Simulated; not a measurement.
The following input was run with an electronic-structure code.

```yaml
crystal:
  lattice:
    - [2.9860322067, 0.0322861735, -0.0188388255]
    - [-1.4650554569, 2.6580077091, 0.0125140862]
    - [-0.0603308409, 0.0114437868, 9.6124797466]
  atoms:
    - { symbol: Mg, position: [0.003828647, 0.0020297456, 0.4977018272] }
    - { symbol: Cd, position: [-0.0024113222, 0.0182235057, 0.006381489] }
    - { symbol: Cd, position: [0.6607811081, 0.3320771716, 0.7467504393] }
    - { symbol: Cd, position: [0.6711380974, 0.314336237, 0.2491662445] }
basis:
  ecutwfc: 420
kpoints:
  mp_grid: { grid: [14, 14, 4] }
hamiltonian:
  xc: pbesol
scf:
  occupations: { method: gaussian, width: 0.1 }
output:
  forces: true
  stress: true
  eigenvalues: true
```

It can be run as
```bash
dft run input.yaml --threads 1 --pin off --backend cpu --events-out ev --progress --plain --runs-dir out  # memory cap (--max-ram) not shown
```

All numbers below come from an electronic-structure code, DFT PBEsol, scalar-relativistic, plane waves, PAW.

Abridged output (final results; tables in files aren't shown):

```
SCF 1 converged in 7 iterations: F = -26464.219721 eV  dr2 = 8.56e-8
SCF converged after 7 iterations
Free energy (F): -26464.219721 eV
Harris-Foulkes:  -26464.219721 eV  (|F-HF|=6.91e-8)
Internal energy: -26464.214262 eV  (E = F + TS)
E sigma→0 (E₀):  -26464.216991 eV
Entropy (-TS):   -0.005458 eV (-1.365 meV/atom)
Fermi energy:    14.565942 eV
--- Per-component energies (eV) ---
  E_band       = -1474.839564
  E_kinetic    = 1593.735432
  E_local      = -10986.948748  (includes V_loc(G=0)·N_el)
  E_nonlocal   = 200.680161
  E_hartree    = 5029.777276
  E_xc         = -559.080841
  E_vxc        = -705.735264  (∫ρ·V_xc dr)
  E_paw        = -12316.950587  (= ΣΔE_a)
  E_vpaw       = -1636.118704  (= ΣTr[D̂ρ^β])
  E_aug_tail   = 0.000036  (compensation charges beyond the density's cutoff)
  E_ewald      = -9426.511733
  E_core_change = 1.084741  (= ΣΔE_core)
  E_smearing   = -0.005458  (= −TS)
--- Forces (eV/Å), atoms counted from 1 ---
  atom   1  Mg     0.02891420    -0.05978411     0.02556942
  atom   2  Cd     0.05606156    -0.06679950    -0.46787882
  atom   3  Cd     0.00553706     0.02541929     0.09388972
  atom   4  Cd    -0.09051844     0.10116874     0.34827154
--- Stress (GPa, compression-positive) ---
        6.912005      -0.243722       0.167418
       -0.243722       4.973386       0.152544
        0.167418       0.152544       5.639806
  P = ⅓ Tr σ = 5.8417 GPa (58.417 kbar)
--- Band table (eV; the first three rows and the last of 396) ---
  k-point 0: bands = ["-88.7200", "-88.6986", "-88.6082", "-61.2124", "-49.8197", "-49.7790", "-49.7755", "-49.7709", "-49.7516", "-49.7479", "-49.6895", "-49.6633", "-49.6577", "-28.1582", "-28.1329", "-28.1299", "4.3369", "4.6801", "4.8615", "4.8872", "4.9235", "4.9988", "5.0900", "5.0991", "5.1172", "5.2983", "5.4584", "5.4990", "5.7412", "5.7755", "5.8547", "5.9816", "6.8257", "7.4798", "11.9621", "13.7073", "20.8358", "22.1239", "26.0195", "26.7869", "27.2308", "27.3319"]
  k-point 1: bands = ["-88.7200", "-88.6986", "-88.6082", "-61.2124", "-49.8197", "-49.7790", "-49.7755", "-49.7709", "-49.7516", "-49.7479", "-49.6895", "-49.6633", "-49.6577", "-28.1582", "-28.1329", "-28.1299", "4.3379", "4.6787", "4.8736", "4.8878", "4.9280", "5.0453", "5.0922", "5.1012", "5.1326", "5.2992", "5.4583", "5.4986", "5.7425", "5.7763", "5.8538", "5.9807", "6.3055", "8.2598", "10.9256", "14.9222", "19.0899", "23.9124", "26.0405", "26.8398", "27.0953", "27.4378"]
  k-point 2: bands = ["-88.7200", "-88.6986", "-88.6082", "-61.2124", "-49.8197", "-49.7790", "-49.7755", "-49.7709", "-49.7516", "-49.7479", "-49.6895", "-49.6633", "-49.6577", "-28.1582", "-28.1329", "-28.1299", "4.3388", "4.6773", "4.8800", "4.8884", "4.9306", "5.0736", "5.0944", "5.1041", "5.2067", "5.3034", "5.4582", "5.4982", "5.7439", "5.7772", "5.8522", "5.9575", "5.9883", "9.3895", "9.6252", "16.5838", "17.2486", "25.5678", "26.0843", "26.8906", "26.9502", "27.3151"]
  k-point 395: bands = ["-88.7162", "-88.6954", "-88.6047", "-61.2078", "-49.8255", "-49.8112", "-49.7919", "-49.7836", "-49.7754", "-49.7630", "-49.7028", "-49.6858", "-49.6756", "-28.1783", "-28.1516", "-28.1447", "4.2619", "4.3086", "4.4135", "4.5946", "4.7786", "4.9482", "5.0396", "5.4864", "5.5458", "5.8415", "5.8869", "5.8978", "6.0158", "6.1036", "6.1709", "11.7664", "11.9724", "12.1839", "12.4655", "15.0965", "16.1507", "16.1757", "16.4596", "21.0873", "21.6066", "21.7134"]
```

The run converged.

Timing: the PBEsol single point behind this (4 atoms in its input) took 64 s of wall time on one thread (processor not recorded). The program was a development build.
